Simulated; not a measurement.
ZrSeS: the effect of functional

ZrSeS:

```
Zr Se S
1.0
     3.72486    0.00000    0.00000
    -1.86243    3.22582    0.00000
     0.00000    0.00000    6.19298
Zr Se S
1 1 1
Cartesian
  0.0000 0.0000 0.0775
  1.8624 1.0753 4.6657
  0.0000 2.1505 1.4498
```

The cell comes from a database or a generator and needn't be the stable form of this composition.

The cell isn't the ideal one: volume scaled by 0.98.

Alike in all runs:

| Item | Value |
| --- | --- |
| Program | unnamed code |
| Task | single point |
| Potentials or basis | all-electron LAPW, scalar-relativistic |
| Cutoff | 216 eV (chosen from the basis error) |
| Basis error allowed | 0.002 eV/atom |
| k mesh | 8 × 8 × 5 |
| Occupations | fermi-dirac, width 0.05 eV |
| Spin | no spin polarisation |

```csv
functional,gap on the mesh (eV),pressure (GPa),largest force (eV/Å)
LDA,0.59,-2.8,0.11
PBEsol,?,?,?
r2SCAN,1.00,1.8,0.22
```

Problem. What does the run with functional PBEsol give?

Solution. gap on the mesh 0.62 eV; pressure -0.8 GPa; largest force 0.14 eV/Å.

Caveats: an odd mesh through Γ misses points on the zone boundary, where band edges often lie; this functional lacks dispersion, which binds the layers, so the pressure and a relaxed spacing across them are unreliable (some runs).

Wall time of the runs with 3 atoms in the input: LDA single point, 21 s; PBEsol single point, 24 s; r2SCAN single point, 34 s. They ran on 2 threads of Arm Neoverse V1. Launch command: `dft run input.yaml --threads 2 --pin off --max-ram 6144MiB --backend cpu --events-out ev --progress --plain --runs-dir out`. This isn't a like-for-like benchmark. The hosts were shared with other jobs. The program was a development build.
